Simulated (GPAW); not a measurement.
CaGa2: single point with PBE

The system is CaGa2.

```
Ga Ca
1.0
     4.23886    0.00000    0.00000
    -2.11943    3.67096    0.00000
     0.00000    0.00000    4.41641
Ga Ca
2 1
Direct
  0.66667 0.33333 0.50000
  0.33333 0.66667 0.50000
  0.00000 0.00000 0.00000
```

The cell comes from a database or a generator and needn't be the stable form of this composition.

```
Program             : GPAW 26.7.0
Task                : single point
Functional          : PBE
Potentials or basis : GPAW PAW data sets (gpaw-data 1.2.1)
Cutoff              : 600 eV
Basis               : pw
k mesh              : 7 × 7 × 6
Occupations         : fermi-dirac, width 0.05 eV
Spin                : no spin polarisation
```

```json
{
 "Pressure": "2.1 GPa",
 "Band gap on the k mesh": "none (metal or under the smearing width)"
}
```

Stress tensor (GPa, compression positive):
```
2.75 0.00 0.00
0.00 2.75 0.00
0.00 0.00 0.80
```

Levels at points of the mesh, in eV from the Fermi level:
```tsv
k point	band 4	band 5	band 6	band 7	band 8	band 9	band 10	band 11	band 12	band 13
(0.00, 0.00, 0.00)	-22.12	-9.32	-0.57	0.09	0.09	0.76	1.48	3.75	3.75	4.03
(0.00, 0.00, 0.50)	-22.11	-8.68	-3.85	1.02	1.02	2.05	2.05	2.20	2.79	2.79
```

It took 16 s on 1 thread of Arm Neoverse V2, with other jobs on the host, peak memory 0.18 GiB.
